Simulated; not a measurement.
The system is GaP.

```
Ga P
1.0
     1.94302    1.12180    6.43081
    -1.94302    1.12180    6.43081
     0.00000   -2.24360    6.43081
Ga P
2 2
Direct
  0.56463 0.56463 0.56463
  0.43537 0.43537 0.43537
  0.94261 0.94261 0.94261
  0.05739 0.05739 0.05739
```

Measurements of this composition are mostly on another form, of space group No. 216.

- Program: an electronic-structure code
- Task: single point
- Functional: PBE
- Potentials or basis: all-electron LAPW, scalar-relativistic
- Cutoff: 308 eV (chosen from the basis error)
- Basis error allowed: 0.001 eV/atom
- k mesh: 8 × 8 × 8
- Occupations: fermi-dirac, width 0.05 eV
- Spin: no spin polarisation

On this cell: pressure 0.0 GPa; largest force 0.053 eV/Å; band gap on the k mesh 0.83 eV, indirect (least direct gap 1.13 eV).

The same run follows on a disturbed copy (atoms moved at random, drawn with an rms of 0.05 Å):

```
Ga P
1.0
     1.94302    1.12180    6.43081
    -1.94302    1.12180    6.43081
     0.00000   -2.24360    6.43081
Ga P
2 2
Direct
  0.55157 0.56881 0.57329
  0.42127 0.42656 0.44709
  0.93659 0.95053 0.93571
  0.05303 0.06042 0.06000
```

Question: What does the disturbed cell give?

Answer: The energy moves by +14.3 meV/atom; pressure 0.2 GPa; largest force 0.910 eV/Å; band gap on the k mesh 0.84 eV, indirect (least direct gap 0.99 eV).

Forces in eV/Å, atoms in the order of the input:
```
Ga   0.068  0.358 -0.536
Ga  -0.042  0.422  0.805
P   -0.050 -0.390  0.356
P    0.024 -0.390 -0.625
```

Stress tensor (GPa, compression positive):
```
 0.87  0.09 -0.09
 0.09  0.96  0.10
-0.09  0.10 -1.31
```

A k mesh can miss the band edges.

Time and hardware: of two timed runs behind this (PBE single point; inputs of 4 atoms), the shorter took 19 s of wall time and the longer 1.9 min, on 2 threads of Intel Xeon 6975P-C (Granite Rapids). Launch command: `dft run input.yaml --threads 2 --pin off --max-ram 6144MiB --backend cpu --events-out ev --progress --plain --runs-dir out`. The hosts were shared, and the program was a development build.
